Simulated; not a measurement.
**Cs₂O under strains and displacements**

Method: DFT PBE, scalar-relativistic, plane waves, PAW.

Cutoff 420 eV; k points 9×9×9 on the computed 3-atom cell (Γ-centred); Gaussian smearing, width 0.02 eV; no spin polarisation.

Reference cell:

```
Cs O
1.0
     2.12800    1.22860    6.33000
    -2.12800    1.22860    6.33000
     0.00000   -2.45720    6.33000
Cs O
2 1
Cartesian
  0.0000 0.0000 4.8614
  0.0000 0.0000 14.1286
  0.0000 0.0000 0.0000
```

Each variant moves atoms of this cell by the vectors given, if any (Å), and then applies a symmetric strain (tensor components, Cartesian axes). The reference cell isn't relaxed at this level. Energies are per atom at zero smearing, counted from the lowest variant. Pressure is positive in compression.

1. no strain; moves: Cs1 (-0.061, -0.143, -0.163)
2. strain (xx yy zz yz xz xy, %) -1.10 -1.10 7.90 0.00 0.00 0.00; moves: Cs1 (0.000, 0.000, -0.037); Cs2 (0.000, 0.000, 0.037)
3. no strain; moves: Cs2 (0.000, 0.045, 0.000)
4. strain (xx yy zz yz xz xy, %) 0.21 0.21 3.21 0.00 0.00 0.00; moves: Cs1 (0.000, 0.000, -0.306); Cs2 (0.000, 0.000, 0.306)

| result | ΔE (meV/atom) | P (GPa) | largest force (eV/Å) | gap on mesh (eV) |
| --- | --- | --- | --- | --- |
| A | 0.0 | 0.96 | 0.05 | 1.15 |
| B | 15.9 | 0.13 | 0.51 | 1.17 |
| C | 7.1 | -0.77 | 0.52 | 0.97 |
| D | 191.0 | -2.09 | 1.75 | 0.92 |

(1) Which variant gave which result?

Spin-orbit coupling is left out, which matters for the bands of heavy elements. An odd mesh misses points on the zone edge, so a gap read on it can be too wide.

Results:

(1) A is 3, B is 1, C is 2, D is 4.

Time and hardware: 4 timed runs behind this (PBE single point; inputs of 3 atoms) took 9.3 to 69 s of wall time each, on one thread (processor not recorded). The program was a development build.
